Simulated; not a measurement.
# CuCl: the gap against volume

CuCl, F-43m, a = 5.424 Å. The program: PBE, PAW, 420 eV, Γ-centred 12×12×12 mesh on 2 atoms, Gaussian smearing 0.02 eV; no spin polarisation. Shape and atoms are relaxed at each volume; x = ln(V/V0) with V0 = 19.952 Å³/atom. The gap is read at the mesh points alone.

```tsv
x	gap y (eV)
-0.1278	0.791
-0.0943	0.714
-0.0619	0.645
-0.0305	0.582
0.0000	0.526
0.0296	0.475
0.0583	0.430
0.0953	?
```

Task: Fit a straight line to the other rows, give the volume deformation potential of the gap and its pressure coefficient, and predict the missing gap. B0 = 48.7 GPa.

Result: Means x = -0.03237, y = 0.59471; Σ(Δx)² = 0.02693, ΣΔxΔy = -0.05221; the slope is their ratio. y = 0.5320 − 1.939 x. The slope is the deformation potential a = dE_g/d ln V = -1.94 eV, and dE_g/dP = −a/B0 = 39.8 meV/GPa. With a term in x² added, the coefficient of x becomes -1.779, 8 % less, which shows how far this figure hangs on the form. At x = 0.0953 the fit asked for gives 0.347 eV. The run gave 0.377 eV, so the fit is 0.030 eV too low, 7.2 % of the span of the series, against an rms of 0.008 eV on the fitted rows. The row lies outside the fitted range. With a term in x² added, a fit to the same known rows predicts 0.377 eV, so most of the miss is curvature that the known rows already hold.

Semilocal functionals give gaps under the measured ones; changes of the gap mostly carry over better.

Wall times with 2 atoms in the input, where recorded: PBE fixed-volume relaxation (7 runs), 27 to 32 s each; PBE cell relaxation, 95 s. They ran on one thread of Arm Neoverse V1. Launch command: `dft run input.yaml --threads 1 --pin off --max-ram 2560MiB --backend cpu --events-out ev --progress --plain --runs-dir out`. Each time covers all that its run computed. The hosts were shared, and the program was a development build.
